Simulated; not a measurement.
The system is Mg3Ti.

```xyz
4
Lattice="3.0674 0.0000 0.0000 0.0000 5.0496 0.0000 0.0000 0.0000 5.4746" Properties=species:S:1:pos:R:3 pbc="T T T"
Ti    1.5337    0.0000    0.9159
Mg    1.5337    2.5248    4.6313
Mg    0.0000    2.5248    1.7683
Mg    0.0000    0.0000    3.6338
```

The cell comes from a database or a generator and needn't be the stable form of this composition.

Base run:

| Quantity | Value |
| --- | --- |
| Program | unnamed code |
| Functional | PBE |
| Potentials or basis | built-in PAW |
| Cutoff | 420 eV |
| Density cutoff | 1680 eV |
| k mesh | 9 × 5 × 5 |
| Occupations | fermi-dirac, width 0.05 eV |
| Spin | no spin polarisation |

Its results: band gap on the k mesh none (metal or under the smearing width); pressure -0.4 GPa; largest force 0.038 eV/Å.

Q: The run is repeated on the same cell with these changes: functional from PBE to RPBE; occupations from fermi-dirac, width 0.05 eV to gaussian, width 0.02 eV. What comes out?

A: Band gap on the k mesh none (metal or under the smearing width); pressure 1.2 GPa; largest force 0.066 eV/Å.

Caveats: the potentials were made for another functional, which shifts forces and pressure (some runs); the PAW data sets come from PBE, with cores solved anew for the run's functional, which leaves a small shift of forces and pressure (some runs).

Not every run made on this cell is shown here.

Wall times with 4 atoms in the input: RPBE single point, 4.4 s on 2 threads of Arm Neoverse V2; PBE single point, 13 s on 2 threads of Intel Xeon at 2.5 GHz (Skylake/Cascade Lake). Launch command of the longer: `dft run input.yaml --threads 2 --pin off --max-ram 5120MiB --backend cpu --events-out ev --progress --plain --runs-dir out`. This isn't a like-for-like benchmark. The hosts were shared, so the times are rough. The program was a development build.
